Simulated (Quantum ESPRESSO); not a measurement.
CdAg:

```
Cd Ag
1.0
     3.33000    0.00000    0.00000
     0.00000    3.33000    0.00000
     0.00000    0.00000    3.33000
Cd Ag
1 1
Cartesian
  1.6650 1.6650 1.6650
  0.0000 0.0000 0.0000
```

```yaml
Program: Quantum ESPRESSO 7.5
Task: single point
Functional: PBE
Potentials_or_basis: SSSP 1.3 efficiency PBE
Cutoff: 816 eV
Density_cutoff: 6531 eV
k_mesh: 8 × 8 × 8
Occupations: fermi-dirac, width 0.05 eV
Spin: no spin polarisation
```

On this cell: pressure 4.5 GPa; largest force zero by symmetry; band gap on the k mesh none (metal or under the smearing width).

The same run follows on a disturbed copy (atoms moved at random, drawn with an rms of 0.05 Å):

```
Cd Ag
1.0
     3.33000    0.00000    0.00000
     0.00000    3.33000    0.00000
     0.00000    0.00000    3.33000
Cd Ag
1 1
Direct
  0.49928 0.49577 0.49634
  0.98901 0.00826 0.00710
```

Q: What changes?

A: The energy (extrapolated to zero smearing) moves by +4.2 meV/atom; pressure 4.6 GPa; largest force 0.261 eV/Å; band gap on the k mesh none (metal or under the smearing width).

Forces in eV/Å, atoms in the order of the input:
```
Cd  -0.138  0.168  0.145
Ag   0.138 -0.168 -0.145
```

Stress tensor (GPa, compression positive):
```
 4.66 -0.10 -0.09
-0.10  4.64  0.11
-0.09  0.11  4.65
```

Of two timed runs behind this (PBE single point; inputs of 2 atoms), the shorter took 22 s of wall time and the longer 2.2 min, on one thread of Arm Neoverse V1. Launch command: `OMP_NUM_THREADS=1 pw.x -in pw.in > pw.out`. The hosts were shared with other jobs, which can slow a run.
